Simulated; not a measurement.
# Si7Ge: how the energy converges with the cutoff

Si7Ge, P-43m, a = 5.465 Å. The structure is a Materials Project entry; whether it is the stable form wasn't checked. The program: PBE, PAW, cutoff varied, Γ-centred 8×8×8 mesh on 8 atoms, Gaussian smearing 0.02 eV; no spin polarisation. Single points at one geometry, the cutoff alone changed; ΔE is the energy at zero smearing over the run at 850 eV (runs within 0.3 meV/atom of it are left out). The runs up to 380 eV lie under the cutoff recommended for these PAW datasets.

```
cutoff (eV)  ΔE (meV/atom)
        150        6046.31
        200        1179.17
        250         201.59
        300          32.48
        350           4.95
        380              ?
        420           0.39
```

Task: Assume ΔE falls exponentially with the cutoff, fit y = ln ΔE against x, the cutoff in eV, to the other rows, and predict the missing value.

Result: y = 8.707, 7.073, 5.306, 3.481, 1.599, -0.942. Means x = 278.3, y = 4.2040; Σ(Δx)² = 49083, ΣΔxΔy = -1765; the slope is their ratio. y = 14.21 − 0.03596 x, a factor of ten per 64 eV. At 380 eV this gives ΔE = 1.72 meV/atom. The run gave 1.56, a ratio of 1.10. Between neighbouring rows the decay runs from a factor of ten per 60 eV to one per 70 eV, so one exponential is only a rough guide.

Timing: 12 of the runs behind this (PBE single point; inputs of 8 atoms) needed 5.5 to 52 s of wall time each (median 17 s), on 2 threads of AMD EPYC (Zen 3) or Intel Xeon at 2.5 GHz (Skylake/Cascade Lake). Launch command: `dft run input.yaml --threads 2 --pin off --max-ram 5120MiB --backend cpu --events-out ev --progress --plain --runs-dir out`. The hosts were shared, so the times are rough. The program was a development build.
